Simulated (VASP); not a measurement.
A run of VASP 6.6.1 is set up as follows.

INCAR

```
SYSTEM = BeCo
PREC     = Accurate       ! precision mode
ENCUT    = 520            ! plane-wave cutoff, eV
EDIFF    = 1E-7           ! SCF threshold, eV
ISMEAR   = 0              ! smearing method
SIGMA    = 0.1            ! smearing width, eV
LREAL    = .FALSE.        ! projectors in reciprocal space
LASPH    = .TRUE.         ! aspherical terms in the spheres
NELM     = 150            ! most SCF steps
ALGO     = Normal         ! electronic algorithm
ISIF     = 2              ! what is computed and relaxed
LWAVE    = .FALSE.        ! write WAVECAR
LCHARG   = .TRUE.         ! write CHGCAR
ISPIN    = 2              ! spin polarisation
MAGMOM   = 0 0.49         ! initial moments
LORBIT   = 11             ! projections on sites
LMAXMIX  = 4              ! l up to which the mixer works
GGA      = PE             ! functional
LELF     = .TRUE.         ! ELF
LVHAR    = .TRUE.       
NBANDS   = 16             ! bands
```

Contents of KPOINTS:

```
regular mesh
0
G
  16 16 16
  0 0 0
```

POSCAR

```
BeCo
1.0
    2.5928034082      0.0000000000      0.0000000000
    0.0000000000      2.5928034082      0.0000000000
    0.0000000000      0.0000000000      2.5928034082
Be Co
1 1
Direct
    0.0000000000      0.0000000000      0.0000000000
    0.5000000000      0.5000000000      0.5000000000
```

Potentials or basis: VASP PAW PBE potentials, release 64 (Be, Co).

Launch:

```bash
$ cat potpaw_PBE.64/Be/POTCAR potpaw_PBE.64/Co/POTCAR > POTCAR
$ mpirun -np 1 vasp_std > vasp.out
```

Q: What does it give for the pressure?

A: -0.1 GPa.

Q: Estimate the net moment.

A: 0.39 μB per cell.

Q: Estimate the band gap on the k mesh.

A: None (metal or under the smearing width).

Q: What does it give for the site moments?

A: Be -0.02; Co +0.42 μB.

Timing: the PBE single point behind this (2 atoms in its input) took 43 s (wall time) on one MPI rank of Intel Xeon Platinum 8559C (Emerald Rapids). The host was shared, so the time is rough.
